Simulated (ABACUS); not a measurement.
CrBr2 under changes of volume

One of the cells (29.557 Å³/atom); the others are scaled copies at fixed shape and fractional positions:

```
Br Cr
1.0
     3.74467   -1.83106    0.00000
     3.74467    1.83106    0.00000
    -0.72685    0.00000    6.46595
Br Cr
2 1
Cartesian
  2.0956 0.0000 4.9579
  4.6669 0.0000 1.5080
  0.0000 0.0000 0.0000
```

The cell is a database's computed one.

```yaml
Program: ABACUS 3.10.1
Functional: PBEsol
Potentials_or_basis: PseudoDojo NC SR 0.4.1 PBEsol standard
Cutoff: 1293 eV
Density_cutoff: 5170 eV
Basis: plane waves
k_mesh: 8 × 8 × 4
Occupations: fermi-dirac, width 0.05 eV
Spin: collinear spin, ferromagnetic start
Starting_moments: "[0.0, 0.0, 3.0] μB"
```

```tsv
volume (Å³/atom)	energy over the lowest point (meV/atom)	pressure (GPa)	largest force (eV/Å)
27.783	0.00	0.0	0.080
28.374	1.55	-0.8	0.108
28.966	6.10	-1.6	0.246
29.557	13.31	-2.3	0.377
30.148	22.87	-2.9	0.499
30.739	34.52	-3.4	0.611
31.330	?	?	?
```

Task: What does the run at 31.330 Å³/atom give?

Result: Energy over the lowest point 48.02 meV/atom; pressure -3.9 GPa; largest force 0.715 eV/Å.

Worked out: A Birch-Murnaghan fit of order 3 (a polynomial in V^(-2/3)) to the other rows has its minimum at 27.80 Å³/atom with B0 = V·E''(V) = 43 GPa and B' = 4.7 at fixed shape and positions, which overstates the stiffness. It gives 48.02 meV/atom at 31.330 Å³/atom, against the run's 48.02, and -dE/dV = -3.9 GPa, against -3.9.

Energies are extrapolated to zero smearing.

Caveats: this functional lacks dispersion, which binds the layers, so the pressure and a relaxed spacing across them are unreliable.

Timing: 7 timed runs behind this (PBEsol equation of state; inputs of 3 atoms) took 3.1 to 4 min of wall time each (median 3.9 min), on 4 MPI ranks of Intel Xeon Platinum 8259CL (Skylake/Cascade Lake). Launch command: `OMP_NUM_THREADS=1 mpirun -np 4 abacus > log`. The hosts were shared with other jobs, which can slow a run.
